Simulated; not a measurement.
**MgTe under changes of volume**

One of the cells (32.423 Å³/atom); the others are scaled copies at fixed shape and fractional positions:

```
CELL_PARAMETERS angstrom
4.52000 0.00000 0.00000
-2.26000 3.91443 0.00000
0.00000 0.00000 7.33000
ATOMIC_POSITIONS crystal
Te 0.66667 0.33333 0.88500
Te 0.33333 0.66667 0.38500
Mg 0.66667 0.33333 0.50000
Mg 0.33333 0.66667 0.00000
```

```yaml
Program: an electronic-structure code
Functional: PBE
Potentials_or_basis: built-in PAW
Cutoff: "420 eV (not typed: the program's choice for these potentials)"
k_mesh: 7 × 7 × 4
Occupations: fermi-dirac, width 0.05 eV
Spin: no spin polarisation
```

| volume (Å³/atom) | energy over the lowest point (meV/atom) | pressure (GPa) | gap on the mesh (eV) | largest force (eV/Å) |
| --- | --- | --- | --- | --- |
| 30.477 | ? | ? | ? | ? |
| 31.126 | 41.85 | 4.3 | 2.75 | 0.257 |
| 31.774 | 26.39 | 3.3 | 2.66 | 0.245 |
| 32.423 | 14.82 | 2.4 | 2.56 | 0.233 |
| 33.071 | 6.78 | 1.6 | 2.47 | 0.222 |
| 33.720 | 1.94 | 0.8 | 2.38 | 0.212 |
| 34.368 | 0.00 | 0.1 | 2.30 | 0.202 |

Problem. What does the run at 30.477 Å³/atom give?

Solution. Energy over the lowest point 61.59 meV/atom; pressure 5.4 GPa; gap on the mesh 2.86 eV; largest force 0.270 eV/Å.

Worked out: A Birch-Murnaghan fit of order 3 (a polynomial in V^(-2/3)) to the other rows has its minimum at 34.51 Å³/atom, just outside them, with B0 = V·E''(V) = 34 GPa and B' = 4.2 at fixed shape and positions, which overstates the stiffness. It gives 61.64 meV/atom at 30.477 Å³/atom, against the run's 61.59, and -dE/dV = 5.5 GPa, against 5.4. A straight line through the other rows of the gap, of slope -4.59 eV per unit of ln V (its deformation potential), extrapolates to 2.85 eV, against the run's 2.86.

Energies are extrapolated to zero smearing.

Caveats: odd divisions of the mesh miss points on the zone boundary, where band edges often lie, so the gap on the mesh can be too wide; spin-orbit coupling is left out, which moves the levels of the heavy elements.

Timing: 7 timed runs behind this (PBE single point; inputs of 4 atoms) needed 6 to 8.7 s of wall time each (median 6.5 s), on one thread of Intel Xeon at 2.3 GHz. Launch command: `dft run input.yaml --threads 1 --pin off --max-ram 3584MiB --backend cpu --events-out ev --progress --plain --runs-dir out`. The hosts were shared, and the program was a development build.
